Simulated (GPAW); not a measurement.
Write an ASE script for GPAW 26.7.0 that does the following.

- Task: relaxation of cell and atoms
- Functional: PBE
- Dispersion: D3
- Potentials or basis: GPAW PAW data sets (gpaw-data 1.2.1)
- Cutoff: 600 eV
- Basis: pw
- k mesh: 9 × 10 × 9
- Occupations: fermi-dirac, width 0.05 eV
- Spin: no spin polarisation
- Target pressure: 1 GPa
- Maxiter: 150
- Optimizer: BFGS
- Fmax: 0.02 eV/Å
- Max steps: 100
- Target pressure: 1 GPa

The structure of Hg lies in Hg.cif:

```cif
data_Hg
_cell_length_a 3.59458199
_cell_length_b 3.32332488
_cell_length_c 3.34341903
_cell_angle_alpha 106.79224408
_cell_angle_beta 103.90621983
_cell_angle_gamma 116.77562074
_space_group_name_H-M_alt 'P1'
_space_group_name_Hall 'P 1'
_space_group_IT_number 1
loop_
_space_group_symop_operation_xyz
'x,y,z'
loop_
_atom_site_label
_atom_site_type_symbol
_atom_site_symmetry_multiplicity
_atom_site_Wyckoff_symbol
_atom_site_fract_x
_atom_site_fract_y
_atom_site_fract_z
_atom_site_occupancy
Hg1 Hg 1 a 0.0000000000 0.0000000000 0.0000000000 1
```

The cell isn't the ideal one: cell sheared at random, sigma 0.06, atoms nudged by 0.01 Å.

These files were run (other wordings do the same):

run.py

```python
from ase.calculators.mixing import SumCalculator
from ase.filters import FrechetCellFilter
from ase.io import read, write
from ase.optimize import BFGS
from ase.units import GPa
from dftd3.ase import DFTD3
from gpaw import GPAW, PW

atoms = read('Hg.cif')

calc = GPAW(mode=PW(600),
            xc='PBE',
            kpts={'size': (9, 10, 9), 'gamma': True},
            occupations={'name': 'fermi-dirac', 'width': 0.05},
            nbands=13,
            convergence={'density': 1e-05, 'energy': 1e-05},
            maxiter=150,
            symmetry={'tolerance': 0.001},
            txt='gpaw.txt')
atoms.calc = SumCalculator([calc, DFTD3(method='pbe', damping='d3zero')])
opt = BFGS(FrechetCellFilter(atoms, scalar_pressure=1 * GPa), trajectory='relax.traj', logfile='-')
done = opt.run(fmax=0.02, steps=100)
calc.write('gs.gpw')
write('result.traj', atoms)
print('Converged:', done)
print('Cell:', atoms.cell.cellpar().round(4))
print('Volume:', round(atoms.get_volume(), 4))
print(atoms.get_scaled_positions().round(5))
```

Potentials or basis: GPAW PAW data sets (gpaw-data 1.2.1), pw.

The run is started by

```sh
$ OMP_NUM_THREADS=1 python run.py
```

It gave:

| Property | Result |
| --- | --- |
| Relaxed volume | 26.01 Å³/atom |
| Relaxed cell | a = 3.371 Å, b = 3.150 Å, c = 3.156 Å, α = 107.22°, β = 109.66°, γ = 110.80° |
| Space group after relaxing (to 0.05 Å) | P-1 (No. 2) |
| Energy change on relaxing (the enthalpy is what falls) | -26.7 meV/atom |
| Ionic steps | 13 |
| Pressure after relaxing | 1.1 GPa |
| Band gap on the k mesh | none (metal or under the smearing width) |
| Dispersion energy per atom | -0.447 eV |

Caveat: the real-space grid changes only in steps as the cell moves; the volume moved by over 15 % at a fixed basis, so the end points are rough; pairwise dispersion overbinds metals, which lowers pressure and volume.

It took 5.6 min on 1 thread of AMD EPYC 9R45 96-Core Processor (Zen 5) (shared host), peak memory 0.48 GiB.
